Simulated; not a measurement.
Notes on CdPdF₆

```
F Cd Pd
1.0
     5.10327    0.00000    0.00000
    -2.55164    4.41956    0.00000
    -2.55164    1.47319    4.81864
F Cd Pd
6 1 1
Direct
  0.25000 0.08300 0.75100
  0.91700 0.41600 0.75100
  0.58400 0.75000 0.75100
  0.75000 0.91700 0.24900
  0.08300 0.58400 0.24900
  0.41600 0.25000 0.24900
  0.50000 0.50000 0.50000
  0.00000 0.00000 0.00000
```

Method: PBE, no spin polarisation; PAW, plane waves to 420 eV, 6×6×6 Γ-centred mesh, fermi-dirac occupations (width 0.1 eV), atoms fixed.

(1) Which atom feels the largest force, and which way?

(2) Is it stable against the elements?

(3) How is the charge shared?

(4) Is the cell too large or too small?

(5) Which orbitals make up the band edges?

(6) Metal or insulator? Give the gap.

(7) Describe some of the short contacts.

Origin: a database entry at a rescaled volume. Caveats: forces this large suggest misplaced atoms in the database entry; atoms or cell far from equilibrium.

Run time, from a saved density: 79 s on 1 thread of Arm Neoverse V1 (shared host), peak memory 0.5 GiB. The time holds forces, stress, Bader, DOS, bands, ELF.

Answers

(1) The largest is on F1 (and as large on other atoms): 2.54 eV/Å, components (-1.85, -0.78, 1.56). It makes 19° with the line to a nearest neighbour, Pd8 at 2.08 Å, pointing towards it.

(2) -1.47 eV an atom against the elements' usual phases (free molecules for gases, crystals otherwise, with no correction for O₂ or N₂), so it is bound against them; other compounds may still compete. Relaxing would lower it.

(3) Bader charges in e: Cd +1.58, Pd +1.64, F -0.54. In the mean Pd gives up most and F takes most.

(4) The pressure is 0.3 GPa (compression positive), so with the atoms held at these fractions the cell is close to zero pressure; the forces are large, so a full relaxation may end otherwise.

(5) Within 0.7 eV of the edges, the states project mainly on F p (63 %) and Pd d (26 %) below the gap and on F p (48 %) and Pd d (46 %) above it.

(6) The gap is 0.97 eV, indirect (the least direct gap found is 1.02 eV).

(7) F–Pd at 2.08 Å: least valence density 0.58 e/Å³ and ELF 0.19 there. F–Cd at 2.09 Å: least valence density 0.55 e/Å³ and ELF 0.11 there. These are pseudo-fields; inside the PAW spheres they differ from the all-electron ones.
